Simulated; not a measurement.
**Sb: an alloy series on one sublattice**

Sb, Pm-3m, a = 3.106 Å. This isn't the element's structure at ambient conditions. The program: PBE, PAW, 420 eV, Γ-centred 8×8×6 mesh on 6 atoms, Gaussian smearing 0.10 eV; no spin polarisation. Bi replaces Sb on a share x of its sites in ordered cells of 6 atoms, relaxed within their symmetry; both ends keep this structure. The mixing energy is per mixed site over the two ends. Neither end has its usual structure, and against the stable forms the mixing energies would lie higher.

| x | mixing energy (meV/site) | V (Å³/atom) |
| --- | --- | --- |
| 0.000 | 0.0 | 29.967 |
| 0.167 | 6.3 | 30.950 |
| 0.333 | 9.9 | 31.829 |
| 0.500 | ? | ? |
| 0.833 | 4.4 | 34.321 |
| 1.000 | 0.0 | 35.113 |

Q: Fit the regular-solution form ΔH = Ω x(1 − x), and V = the straight line between the end volumes + b x(1 − x), to the other rows and predict the missing row.

A: With w = x(1 − x): x = 0.167, w = 0.1391, ΔH/w = 45, excess volume 0.124; x = 0.333, w = 0.2221, ΔH/w = 45, excess volume 0.148; x = 0.833, w = 0.1391, ΔH/w = 32, excess volume 0.067. Least squares through zero (Σ w·y / Σ w²) gives Ω = 41.88 meV and b = 0.6762 Å³. ΔH/w isn't constant, so Ω is only an average. At face value a random solution would unmix below Ω/2k_B = 240 K. At x = 0.500, w = 0.2500: ΔH = 10.5 meV/site and V = 32.709 Å³/atom (computed 32.661). The run gave 11.0 meV/site, so the fit is 0.5 meV/site too low, within the rms miss on the fitted rows (0.9 meV/site): the form describes this series only roughly.

The computed energies at x = 0.167 and 0.833 differ by 1.9 meV/site, though both cells hold the same order with the two species exchanged: a skew, which a form symmetric in x can't hold. Mixing energies of a few meV in a metal also hang on the k mesh. Spin–orbit coupling is left out, which can shift energies with elements as heavy as these.

Cost: 6 runs of about 27 core-minutes in all, on Intel Xeon Platinum 8488C (Sapphire Rapids) (shared hosts).